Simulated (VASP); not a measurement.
Crystal: ScGe.

```
Ge Sc
1.0
     2.00485   -5.05084    0.00000
     2.00485    5.05084    0.00000
     0.00000    0.00000    3.77495
Ge Sc
2 2
Cartesian
  2.0048 0.9042 2.8312
  2.0048 -0.9042 0.9437
  2.0048 3.6670 2.8312
  2.0048 -3.6670 0.9437
```

The cell comes from a database or a generator and needn't be the stable form of this composition.

```yaml
Program: VASP 6.6.1
Task: relaxation of cell and atoms
Functional: revPBE
Potentials_or_basis: VASP PAW PBE potentials, release 64 (Ge_d, Sc_sv)
Cutoff: 600 eV
k_mesh: 5 × 5 × 5
Occupations: fermi-dirac, width 0.05 eV
Spin: no spin polarisation
```

At the start: pressure 2.9 GPa; volume 19.11 Å³/atom.

Q: How do energy, volume and symmetry change on relaxing?

A: Over 10 steps the energy falls by 5.9 meV/atom and the volume is 19.75 Å³/atom (+3.3 %); space group Cmcm (No. 63, to 0.05 Å).

Step by step:
```tsv
step	energy change (eV)	largest force (eV/Å)	pressure (GPa)	volume (Å³)
1	0.0000	0.0457	2.93	76.45
2	-0.0161	0.0765	-1.35	80.38
3	-0.0228	0.0639	-0.12	78.96
4	-0.0227	0.0633	0.06	78.88
5	-0.0232	0.0459	0.07	78.88
6	-0.0236	0.0144	0.09	78.87
7	-0.0237	0.0082	-0.09	79.04
8	-0.0237	0.0110	-0.04	79.02
9	-0.0237	0.0094	-0.08	79.03
10	-0.0238	0.0018	-0.03	78.99
```

Final structure:
```
CELL_PARAMETERS angstrom
2.02281 -5.09840 0.00000
2.02281 5.09840 0.00000
0.00000 0.00000 3.82975
ATOMIC_POSITIONS crystal
Ge 0.40979 0.59021 0.75000
Ge 0.59021 0.40979 0.25000
Sc 0.13583 0.86417 0.75000
Sc 0.86417 0.13583 0.25000
```

Caveat: the PAW data sets were made with another functional, which shifts forces and pressure a little.

The revPBE cell relaxation behind this (4 atoms in its input) needed 11 min on one MPI rank of Intel Xeon Platinum 8259CL (Skylake/Cascade Lake). The command was `mpirun -np 1 vasp_std > vasp.out`. The host was shared with other jobs.
